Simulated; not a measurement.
Input and command of a calculation (plane waves; scalar-relativistic PAW potentials unless the input names others):

```yaml
crystal:
  lattice:
    - [3.8415017176, 0.0, 0.0]
    - [-1.9207508588, 3.3268380761, 0.0]
    - [0.0, 0.0, 5.4891356591]
  atoms:
    - { symbol: Sn, position: [0.3333333333, 0.6666666667, 0.25] }
    - { symbol: Sn, position: [0.6666666667, 0.3333333333, 0.75] }
    - { symbol: Ir, position: [0.0, 0.0, 0.0] }
    - { symbol: Ir, position: [0.0, 0.0, 0.5] }
basis:
  ecutwfc: 420
kpoints:
  mp_grid: { grid: [12, 12, 8] }
hamiltonian:
  xc: pbe
scf:
  occupations: { method: gaussian, width: 0.1 }
  max_iter: 80
output:
  forces: true
  eigenvalues: true
  stress: true
relax:
  adjacent_minimum: "off"
  f_tols: 0.01
  max_steps: 30
  cell: { stress_tol: 0.1, fix: [volume] }
```

```bash
dft run input.yaml --threads 1 --pin off --max-ram 2560MiB --backend cpu --events-out ev --progress --plain --runs-dir out
```

Problem. What will the program do with this input?

Solution. The program refuses it, because of a misspelt key (the key relax.f_tol typed as f_tols). With the key spelt rightly it is accepted.

Abridged log:
```
Error: YAML parse error: error: line 26 column 3: unknown field `f_tols`, expected one of f_tol, exx_force_gate, max_steps, escape_saddle, max_displacement, constraints, restrain, density_extrapolation, adjacent_minimum, cell, random_displacement
  --> <input>:26:3
   |
24 | relax:
25 |   adjacent_minimum: "off"
26 |   f_tols: 0.01
   |   ^ unknown field `f_tols`, expected one of f_tol, exx_force_gate, max_steps, escape_saddle, max_displacement, constraints, restrain, density_extrapolation, adjacent_minimum, cell, random_displacement
27 |   max_steps: 30
28 |   cell: { stress_tol: 0.1, fix: [volume] }
   |
```